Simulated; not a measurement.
**Ta on a Zr site in ZrSiO4, calculated**

Computed with a plane-wave PAW code (scalar-relativistic, PAW set soft_2): PBEsol, collinear spin where a state has unpaired electrons to hold, 420 eV cutoff, k-mesh 2×2×2.

The relaxed host crystal (Kohn–Sham gap 4.70 eV over the whole zone):

```cif
data_structure
_symmetry_space_group_name_H-M 'P 1'
_symmetry_Int_Tables_number 1
_cell_length_a 5.5514
_cell_length_b 5.5514
_cell_length_c 5.5514
_cell_angle_alpha 106.846
_cell_angle_beta 106.846
_cell_angle_gamma 114.860
_cell_volume 130.82
loop_
_atom_site_label
_atom_site_type_symbol
_atom_site_fract_x
_atom_site_fract_y
_atom_site_fract_z
_atom_site_occupancy
Zr1 Zr 0.00000 0.00000 0.00000 1
Zr2 Zr 0.75000 0.25000 0.50000 1
Si1 Si 0.50000 0.50000 0.00000 1
Si2 Si 0.25000 0.75000 0.50000 1
O1 O 0.13461 0.31898 0.81563 1
O2 O 0.06898 0.75335 0.68437 1
O3 O 0.06898 0.38461 0.31563 1
O4 O 0.50335 0.31898 0.18437 1
O5 O 0.68102 0.49665 0.81563 1
O6 O 0.61539 0.93102 0.68437 1
O7 O 0.24665 0.93102 0.31563 1
O8 O 0.68102 0.86539 0.18437 1
```

Supercell of 36 atoms, rows of the matrix [[0,-1,-1],[1,0,1],[-2,-1,0]] times the cell vectors; Ta on a Zr site at (0.000, 0.000, 0.000) in fractions of the cell above. Atoms are relaxed at the host's cell; charged cells sit in a uniform background. The cell loses 1 of its 6 Zr, so this is a heavily doped crystal.

Distances from the Ta atom (Å), by shell of the perfect crystal:

```
shell  perfect crystal  charge +1  charge 0
  4 O             2.13       2.09      2.13
  4 O             2.26       2.16      2.20
 2 Si             2.99       2.97      2.97
```

```csv
charge,moment of the cell (μB),moment on Ta (μB),gap of the cell on the mesh (eV),carriers
+1,0.00,0.00,3.45,none in the bands
0,1.00,0.43,0.23,none in the bands
```

On this mesh the host's own supercell has a gap of 4.73 eV.

Formation energy of the neutral defect: 3.80 eV, taking atoms from and to the elements' standard states (no corrections for gases), so it belongs to those chemical potentials alone.

Charge-transition levels, with point-charge and potential-alignment terms: (+1/0) lies 3.64 eV above the valence band top. Lowest charge for a Fermi level at the valence band top: +1, at mid gap: +1, at the conduction band bottom: 0 (among the charges +1, 0). With the Fermi level at the valence band top the state +1 costs 0.16 eV, and 2.51 eV with the Fermi level at mid gap, which lies 2.35 eV above the valence band top; atoms are taken from and to the elements' standard states.

Relaxed cell at charge +1:

```
ZrSiO4 Ta_Zr charge 1
1.0
    -6.6162    0.0000    0.0000
     0.0000    6.6162    0.0000
     3.3081   -3.3081   -8.9654
Ta Zr Si O
1 5 6 24
Direct
  0.3333 0.3333 0.6667
  0.6668 0.6668 0.3337
  0.9998 0.9998 0.9997
  0.2494 0.7494 0.4988
  0.5833 0.0833 0.1667
  0.9173 0.4173 0.8345
  0.8333 0.8333 0.6667
  0.1677 0.1677 0.3353
  0.4990 0.4990 0.9980
  0.7499 0.2499 0.4999
  0.0833 0.5833 0.1667
  0.4167 0.9167 0.8335
  0.8933 0.7074 0.7865
  0.2322 0.0544 0.4643
  0.5590 0.3746 0.1179
  0.6201 0.3101 0.6203
  0.9613 0.6444 0.2888
  0.2913 0.9764 0.9529
  0.0001 0.3101 0.6203
  0.3274 0.6444 0.2888
  0.6616 0.9764 0.9529
  0.2322 0.4099 0.4643
  0.5590 0.7433 0.1179
  0.8933 0.0791 0.7865
  0.9592 0.7734 0.5468
  0.2921 0.1077 0.2154
  0.6123 0.4345 0.8690
  0.6902 0.3754 0.3805
  0.0223 0.7053 0.0446
  0.3565 0.0465 0.7131
  0.6902 0.0051 0.3805
  0.0223 0.3392 0.0446
  0.3565 0.6665 0.7131
  0.9233 0.1077 0.2154
  0.2568 0.4345 0.8690
  0.5876 0.7734 0.5468
```

Caveats: semilocal functionals make gaps too small, which shifts levels too; small supercell, so energies and levels can be off by tenths of an eV; the atoms kept the symmetry of the start, so a distorted state could lie lower.

Tantalum on the zirconium site acts as a deep donor, not a source of free electrons. With one valence electron more than Zr, it is formally Ta⁵⁺ (5d⁰) in the +1 state. The neutral cell keeps the extra electron in a gap state with substantial Ta 5d character, though the 0.43 μB on Ta out of 1.00 μB suggests some spread onto the surroundings or beyond the atomic sphere. The (+1/0) level at 3.64 eV is high in the gap but well separated from the conduction band, so of the two charges +1 is favoured over most of the Fermi-level range.

The structure fits this picture. Ta⁵⁺ is smaller and more highly charged than Zr⁴⁺ and draws in both oxygen shells, the longer one more, from 2.26 to 2.16 Å. Adding the electron lengthens both sets of bonds again, as expected for a d state with Ta–O antibonding character. In natural zircon, pentavalent ions are commonly balanced by trivalent ones; whether such partners bind to Ta remains open here.

Cost: 6 of the runs behind this needed 3.8 s to 1.8 min of wall time each (median 26 s), on 8 threads of Arm Neoverse N1. For example: PBEsol single point (36 atoms), 3.8 s; PBEsol cell relaxation (12 atoms), 26 s; PBEsol relaxation (2 runs, 36 atoms), 26 to 64 s each; PBEsol phonon run, 1.8 min. Launch command: `dft run input.yaml --threads 8 --pin off --max-ram 16384MiB --backend cpu --events-out ev --progress --plain --runs-dir out`. The times give a sense of scale, and aren't a controlled comparison. The machines were shared, so the times are rough. The program was a development build.
